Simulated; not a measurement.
## Relaxation of Co₂Ge

The calculation used DFT PBE, scalar-relativistic, plane waves, PAW. Settings: 420 eV cutoff, 12×12×8 k-mesh, Gaussian smearing of 0.10 eV, no spin polarisation.

What was changed: biaxial strain in the a-b plane, c and atoms relaxed: -2.0 %.

Command:

```bash
dft run input.yaml --threads 1 --pin off --max-ram 2560MiB --backend cpu --events-out ev --progress --plain --runs-dir out
```

Input:

```yaml
crystal:
  lattice:
    - [3.9192796846, 0.0, 0.0]
    - [-1.9596398423, 3.3941957714, 0.0]
    - [0.0, 0.0, 5.0680824508]
  atoms:
    - { symbol: Co, position: [0.6666666667, 0.3333333333, 0.25] }
    - { symbol: Co, position: [0.0, 0.0, 0.5] }
    - { symbol: Co, position: [0.0, 0.0, 0.0] }
    - { symbol: Co, position: [0.3333333333, 0.6666666667, 0.75] }
    - { symbol: Ge, position: [0.3333333333, 0.6666666667, 0.25] }
    - { symbol: Ge, position: [0.6666666667, 0.3333333333, 0.75] }
basis:
  ecutwfc: 420
kpoints:
  mp_grid: { grid: [12, 12, 8] }
hamiltonian:
  xc: pbe
scf:
  occupations: { method: gaussian, width: 0.1 }
output:
  forces: true
  stress: true
  eigenvalues: true
relax:
  adjacent_minimum: "off"
  f_tol: 0.008
  max_steps: 40
  cell: { stress_tol: 0.015, fix: [a, b, gamma] }
```

F is the free energy. Steps run on the plane waves of an earlier cell, but the last one, and at times one on the way, on a freshly chosen basis, so a repeated geometry can differ a little in energy. The held parts of the cell keep their stress, so P needn't end at zero.

Steps:

| step | F − F(1) (eV) | largest force component (eV/Å) | V (Å³/atom) | P (GPa) |
| --- | --- | --- | --- | --- |
| 1 | 0.0000 | 0.000 | 11.237 | 7.29 |
| 2 | 0.0000 | 0.000 | 11.234 | 7.33 |
| 3 | 0.0000 | 0.000 | 11.232 | 7.37 |
| 4 | 0.0000 | 0.000 | 11.232 | 7.37 |

Relaxed structure:

```
CELL_PARAMETERS angstrom
3.91928 0.00000 0.00000
-1.95964 3.39420 0.00000
0.00000 0.00000 5.06597
ATOMIC_POSITIONS crystal
Co 0.66667 0.33333 0.25000
Co 0.00000 0.00000 0.50000
Co 0.00000 0.00000 0.00000
Co 0.33333 0.66667 0.75000
Ge 0.33333 0.66667 0.25000
Ge 0.66667 0.33333 0.75000
```

Symmetry: P6_3/mmc, No. 194, hexagonal system. Conventional cell: a = 3.919 Å, b = 3.919 Å, c = 5.066 Å, α = 90.00°, β = 90.00°, γ = 120.00°. Around Co (site symmetry -6m2) lie 5 Ge at 2.26 to 2.53 Å and 6 Co at 2.59 Å. Co (site symmetry -3m) has 8 Co at 2.53 to 2.59 Å and 6 Ge at 2.59 Å as nearest neighbours. Ge (site symmetry -6m2) has 11 Co at 2.26 to 2.59 Å as nearest neighbours.

The run converged. Time: 96 s on 1 thread of AMD EPYC 7R43 64-Core Processor (Zen 3), with other jobs on the host, peak memory 0.58 GiB.